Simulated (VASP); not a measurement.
# Settings for AlP: self-consistent run

AlP, F-43m (no. 216), 2 atoms in the cell. PBE; PAW potentials P, Al (PBE set). VASP 6.6.1.

Wanted: energy within 0.2 meV/atom; levels at the zone centre within 0.003 eV.

What the run is for: comparing ways to start.

Levels at the zone centre: counted from the valence top at that point.

POSCAR:
```
AlP
1.0
    0.0000000000      2.7255000000      2.7255000000
    2.7255000000      0.0000000000      2.7255000000
    2.7255000000      2.7255000000      0.0000000000
P Al
1 1
Direct
    0.7500000000      0.7500000000      0.7500000000
    0.0000000000      0.0000000000      0.0000000000
```

## How the run starts

| How the run starts | Energy less reference (meV/atom) | Levels at the zone centre, largest deviation (eV) | Time (s) |
|---|---|---|---|
| from scratch: 13 SCF iterations | 0.00 | 0.0000 | 8.5 |
| density of a coarse mesh (ICHARG 1): 13 + 10 SCF iterations (time of both runs) | 0.00 | 0.0001 | 14 |
| orbitals of a lower cutoff (ISTART 1): 12 + 4 SCF iterations (time of both runs) | 0.00 | 0.0000 | 8.4 |
| orbitals of a loose run: 9 + 2 SCF iterations (time of both runs) | 0.00 | 0.0008 | 5.7 |

Chosen: from scratch: 13 SCF iterations; orbitals of a loose run: 9 + 2 SCF iterations (time of both runs) would be accurate enough too and is faster here.

The chosen settings are those of the reference run.

Values of the reference run: Levels at the zone centre: 0, 0, 3.348 eV from the valence top at Gamma.

## The input

INCAR:
```
GGA = PE
ISMEAR = 0
SIGMA = 0.03
LWAVE = F
LCHARG = F
ISIF = 2
PREC = Accurate
LASPH = T
LREAL = F
ALGO = Normal
EDIFF = 1E-6
NELM = 120
GGA_COMPAT = F
ENCUT = 400
EFERMI = MIDGAP
```

KPOINTS:
```
k-points
0
Gamma
  8 8 8
```

Commands:
```
cat potpaw_PBE.64/P/POTCAR potpaw_PBE.64/Al/POTCAR > POTCAR
mpirun -np 1 vasp_std > vasp.out
```

The chosen input took VASP 6.6.1 8.5 s on 1 core (Intel Xeon Platinum 8259CL @ 2.50GHz (Skylake/Cascade Lake)), a shared host.

## An input that fails: restart asked without its files

VASP's message: ERROR: charge density could not be read from file CHGCAR for ICHARG>10.

Changes against the starting input:
```
- NELM = 120
+ NELM = 60
+ ICHARG = 11
```
